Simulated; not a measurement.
Crystal: ThH2.

```
Th H
1.0
    -2.05000    2.05000    2.51500
     2.05000   -2.05000    2.51500
     2.05000    2.05000   -2.51500
Th H
1 2
Direct
  0.00000 0.00000 0.00000
  0.25000 0.75000 0.50000
  0.75000 0.25000 0.50000
```

Base run:

* Program: an electronic-structure code
* Functional: r2SCAN
* Potentials or basis: built-in PAW
* Cutoff: 500 eV (not typed: the program's choice for these potentials)
* k mesh: 9 × 9 × 9
* Occupations: fermi-dirac, width 0.05 eV
* Spin: no spin polarisation

Its results: band gap on the k mesh none (metal or under the smearing width); pressure -3.3 GPa.

**Question.** After a change of settings the same cell gave: band gap on the k mesh none (metal or under the smearing width); pressure -6.0 GPa. Which change was it?
A. functional from r2SCAN to revPBE; cutoff from 500 eV (not typed: the program's choice for these potentials) to 420 eV (not typed: the program's choice for these potentials)
B. functional from r2SCAN to BLYP; cutoff from 500 eV (not typed: the program's choice for these potentials) to 420 eV (not typed: the program's choice for these potentials)
C. functional from r2SCAN to PBE; cutoff from 500 eV (not typed: the program's choice for these potentials) to 420 eV (not typed: the program's choice for these potentials); k mesh from 9 × 9 × 9 to 7 × 7 × 7
D. functional from r2SCAN to PBEsol; cutoff from 500 eV (not typed: the program's choice for these potentials) to 420 eV (not typed: the program's choice for these potentials)

**Answer.** D.

Caveats: spin-orbit coupling is left out, which moves the levels of the heavy elements; the PAW data sets come from PBE, with cores solved anew for the run's functional, which leaves a small shift of forces and pressure; the magnetic or orbital state may not be the lowest (some runs).

Timing: 8 timed runs behind this (inputs of 3 atoms) took 1.8 to 6 s of wall time each (median 2.5 s), on 2 threads of Arm Neoverse V1. For example: PBE band structure (2 runs), 1.8 to 2.4 s each; PBEsol band structure, 2.5 s; revPBE band structure, 2.6 s; BLYP band structure, 3.2 s; r2SCAN band structure, 6 s. The times give a sense of scale, and aren't a controlled comparison. The hosts were shared, so the times are rough. The program was a development build.
